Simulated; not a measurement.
## A run on CoSn2 that went wrong

Someone meant to compute CoSn2 with PBE, plane waves and PAW and wrote this input.

```yaml
crystal:
  lattice:
    - [-3.1825, 3.1825, 2.7285]
    - [3.1825, -3.1825, 2.7285]
    - [3.1825, 3.1825, -2.7285]
  atoms:
    - { symbol: Co, position: [0.25, 0.25, 0.0] }
    - { symbol: Co, position: [0.75, 0.75, 0.0] }
    - { symbol: Sn, position: [0.658, 0.158, 0.816] }
    - { symbol: Sn, position: [0.158, 0.342, 0.5] }
    - { symbol: Sn, position: [0.342, 0.842, 0.184] }
    - { symbol: Sn, position: [0.842, 0.658, 0.5] }
basis:
  ecutwfc: 110
kpoints:
  mp_grid: { grid: [8, 8, 8] }
hamiltonian:
  xc: pbe
scf:
  occupations: { method: gaussian, width: 0.1 }
  max_iter: 89
output:
  forces: true
  stress: true
  eigenvalues: true
```

Command:

```bash
dft run input.yaml --threads 1 --pin off --max-ram 2560MiB --backend cpu --events-out ev --progress --plain --runs-dir out
```

The program printed (HF is the Harris–Foulkes energy, dr2 the density residual in eV):

```text
Warning: basis.ecutwfc = 110 eV is below the records' recommended 420 eV, and the density's cutoff is lower with it unless basis.ecutrho_ratio is high enough to keep the records' density cutoff: compare with a run at a higher cutoff
Pseudopotential: Co, paw, valence charge 17, recommended cutoff 420 eV (normal)
Pseudopotential: Sn, paw, valence charge 14, recommended cutoff 420 eV (normal)
Crystal: 6 atoms, lattice volume = 110.540 Å³
Basis set: ecut = 110 eV, 289 PW (Γ), exchange–correlation on 40×40×40 points (8 copies of the dense FFT grid, shifted against one another)
Bands: 54, of which v1, the nominal top of the filled ones, is band 45 counted from 1 (44 counted from 0)
Symmetry: 16 space group operations
Space group: I4/mcm (ITA 140), of the structure as read, at distance tolerance 4.8e-5 Å
k-points: 59 of 512
Initial density: superposition of atomic densities, corrected by the library's trained network
SCF iter   1: HF=-33473.784247 eV  Δρ=1.46e0  dr2=1.51e3
SCF iter   2: HF=-33102.919317 eV  Δρ=7.51e-1  dr2=3.95e2
SCF iter   3: HF=-32903.118561 eV  Δρ=2.44e-1  dr2=8.59e1
SCF iter   4: HF=-32866.158898 eV  Δρ=8.65e-2  dr2=1.18e1
   ...
SCF iter  15: HF=-32862.747297 eV  Δρ=8.87e-5  dr2=1.25e-5
SCF iter  16: HF=-32862.747296 eV  Δρ=2.10e-5  dr2=6.80e-7
SCF iter  17: F=-32862.747296 eV  HF=-32862.747296 eV  Δρ=1.47e-6  dr2=3.64e-9
SCF 1 converged in 17 iterations: F = -32862.747296 eV  dr2 = 3.64e-9
SCF converged after 17 iterations
Free energy (F): -32862.747296 eV
E sigma→0 (E₀):  -32862.737901 eV
Entropy (-TS):   -0.018789 eV (-3.131 meV/atom)
Fermi energy:    14.181083 eV
--- Forces (eV/Å), atoms counted from 1 ---
  atom   1  Co     0.00000000     0.00000000    -0.00000000
  atom   2  Co    -0.00000000     0.00000000     0.00000000
  atom   3  Sn     0.31192234     0.31192234    -0.00000000
  atom   4  Sn    -0.31192234     0.31192234     0.00000000
  atom   5  Sn    -0.31192234    -0.31192234     0.00000000
  atom   6  Sn     0.31192234    -0.31192234    -0.00000000
--- Stress (GPa, compression-positive) ---
        0.171293       0.000000      -0.000000
        0.000000       0.171293      -0.000000
       -0.000000      -0.000000      47.258178
  P = ⅓ Tr σ = 15.8669 GPa (158.669 kbar)
```

Task: The run converged, but its numbers aren't those of the intended crystal and state. Why?

Result: The fault is a cutoff far under the potentials' need. The plane waves can't represent the pseudo-wavefunctions. The cure is the recommended cutoff.

Fix (which also takes the iteration limit of the reference run):

```diff
 basis:
-  ecutwfc: 110
+  ecutwfc: 420
 scf:
-  max_iter: 89
```

The mended run converges, with a largest force of 0.855 eV/Å, no gap. The faulty run's energy lay 248 eV per atom higher.

The mended run took 12 s on 1 thread of Intel(R) Xeon(R) 6975P-C (Granite Rapids) (shared host), peak memory 0.56 GiB.